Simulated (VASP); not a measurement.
A run of VASP 6.6.1:

The input INCAR:

```
  PREC = Accurate
  ENCUT = 520
  EDIFF = 1E-6
  ISMEAR = 0
  SIGMA = 0.05
  LREAL = False
  LASPH = True
  NELM = 80
  ALGO = Normal
  ISIF = 2
  LWAVE = False
  LCHARG = False
  GGA = PE
  NBANDS = 16
```

Contents of KPOINTS:

```
Automatic mesh
0
Gamma
  14 14 12
```

File POSCAR:

```
NbB2
1.0
    3.1087340115      0.0000000000      0.0000000000
   -1.5543670057      2.6922426275      0.0000000000
    0.0000000000      0.0000000000      3.3270780784
Nb B
1 2
Direct
    0.0000000000      0.0000000000      0.0000000000
    0.3333333333      0.6666666667      0.5000000000
    0.6666666667      0.3333333333      0.5000000000
```

Potentials or basis: VASP PAW PBE potentials, release 64 (Nb_sv, B).

The run is started by

```sh
$ cat potpaw_PBE.64/Nb_sv/POTCAR potpaw_PBE.64/B/POTCAR > POTCAR
$ mpirun -np 1 vasp_std > vasp.out
```

Hardware: 1 thread of Intel(R) Xeon(R) Platinum 8259CL CPU @ 2.50GHz (Skylake/Cascade Lake) (shared host).

**Question.** How long does it take, and how much memory?

**Answer.** Run time: 43 s on 1 thread of Intel(R) Xeon(R) Platinum 8259CL CPU @ 2.50GHz (Skylake/Cascade Lake), on a shared host, peak memory 0.2 GiB. Counts: scf iterations 12, k points 168.
